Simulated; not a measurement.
Zn2SeS under changes of volume

One of the cells (21.103 Å³/atom); the others are scaled copies at fixed shape and fractional positions:

```xyz
4
Lattice="1.9537 1.1280 6.3837 -1.9537 1.1280 6.3837 0.0000 -2.2560 6.3837" Properties=species:S:1:pos:R:3 pbc="T T T"
Se    0.0000    0.0000   11.9603
Zn    0.0000    0.0000    9.5061
Zn    0.0000    0.0000    0.0717
S     0.0000    0.0000    2.4006
```

The cell comes from a database or a generator and needn't be the stable form of this composition.

```yaml
Program: an electronic-structure code
Functional: PBEsol
Potentials_or_basis: all-electron LAPW, scalar-relativistic
Cutoff: 322 eV (chosen from the basis error)
Basis_error_allowed: 0.001 eV/atom
k_mesh: 8 × 8 × 8
Occupations: fermi-dirac, width 0.05 eV
Spin: no spin polarisation
```

```tsv
volume (Å³/atom)	energy over the lowest point (meV/atom)	pressure (GPa)	gap on the mesh (eV)	largest force (eV/Å)
19.837	9.73	3.6	1.62	0.076
20.259	2.68	1.8	1.53	0.055
20.681	0.00	0.3	1.45	0.036
21.103	1.23	-1.2	1.37	0.018
21.525	5.95	-2.4	1.29	0.010
21.947	?	?	?	?
22.369	24.44	-4.5	1.15	0.036
```

Q: What does the run at 21.947 Å³/atom give?

A: Energy over the lowest point 13.80 meV/atom; pressure -3.5 GPa; gap on the mesh 1.22 eV; largest force 0.022 eV/Å.

Worked out: A Birch-Murnaghan fit of order 3 (a polynomial in V^(-2/3)) to the other rows has its minimum at 20.75 Å³/atom with B0 = V·E''(V) = 71 GPa and B' = 4.5 at fixed shape and positions, which overstates the stiffness. It gives 13.80 meV/atom at 21.947 Å³/atom, against the run's 13.80, and -dE/dV = -3.5 GPa, against -3.5. A straight line through the other rows of the gap, of slope -3.91 eV per unit of ln V (its deformation potential), gives 1.22 eV, against the run's 1.22.

Energies are extrapolated to zero smearing.

A mesh can miss the band edges. Spin-orbit coupling on Se is left out.

Cost: 7 timed runs behind this (PBEsol single point; inputs of 4 atoms) needed 85 s to 2 min of wall time each (median 1.8 min), on 2 threads of AMD EPYC 7R43 (Zen 3). Launch command: `dft run input.yaml --threads 2 --pin off --max-ram 8192MiB --backend cpu --events-out ev --progress --plain --runs-dir out`. The hosts were shared, so the times are rough. The program was a development build.
